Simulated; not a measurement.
Ga2AsP:

```
As Ga P
1.0
     1.96511    1.13456    6.41726
    -1.96511    1.13456    6.41726
     0.00000   -2.26911    6.41726
As Ga P
1 2 1
Cartesian
  0.0000 0.0000 16.8466
  0.0000 0.0000 9.5779
  0.0000 0.0000 0.0471
  0.0000 0.0000 7.2190
```

The cell comes from a database or a generator and needn't be the stable form of this composition.

Base run:

```yaml
Program: an electronic-structure code
Functional: r2SCAN
Potentials_or_basis: all-electron LAPW, scalar-relativistic
Cutoff: 299 eV (chosen from the basis error)
Basis_error_allowed: 0.002 eV/atom
k_mesh: 8 × 8 × 8
Occupations: fermi-dirac, width 0.05 eV
Spin: no spin polarisation
```

Its results: band gap on the k mesh 1.46 eV, direct; pressure 0.1 GPa; largest force 0.017 eV/Å.

Task: The run is repeated on the same cell with these changes: functional from r2SCAN to LDA. What comes out?

Result: Band gap on the k mesh 0.79 eV, direct; pressure -2.5 GPa; largest force 0.008 eV/Å.

r2SCAN gives the wider gap, since meta-GGAs in the generalised Kohn-Sham scheme recover part of the derivative discontinuity.

Wall times with 4 atoms in the input: LDA band structure, 67 s; r2SCAN band structure, 72 s. They ran on 2 threads of Arm Neoverse V2. This isn't a like-for-like benchmark. The hosts were shared, and the program was a development build.
